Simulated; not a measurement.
Layered crystal of CoCl2, relaxed:

```xyz
3
Lattice="1.7500 1.0103 5.7658 -1.7500 1.0103 5.7658 0.0000 -2.0207 5.7658" Properties=species:S:1:pos:R:3 pbc="T T T"
Co    0.0000    0.0000    0.0000
Cl    0.0000    0.0000    4.4328
Cl    0.0000    0.0000   12.8646
```

These are results of DFT PBE+D3(BJ), scalar-relativistic, plane waves, PAW, not measurements. Plane waves to 420 eV, a k mesh through Γ of 12×12×12 on the computed 3-atom cell and Gaussian smearing (0.02 eV); collinear spin from starting moments 2.75 0.2 0.2 μB.

(1) What does it cost to take out one layer and relax it free-standing?

Gaps are read on the k meshes alone.

The cell holds one magnetic atom, so it can only be ferromagnetic; an antiferromagnetic order may lie lower. An atom lies near a switch of its D3 coefficient C6 between reference coordination numbers, so the dispersion energy changes steeply there and can make or shift the minimum. Semilocal functionals without U can misjudge the magnetic state of such a slab.

Answers

(1) 14.1 meV/Å² (50 meV/atom). The layer's area changes by +0.1 %. The layer is isolated along c and computed on a 12×12×1 mesh.

Of two of the runs behind this (PBE+D3(BJ) cell relaxation; inputs of 3 atoms), the shorter took 14 s of wall time and the longer 1.8 min, on 1 to 4 threads of Arm Neoverse V2 (where recorded). Some hosts were shared, so the times are rough. The program was a development build.
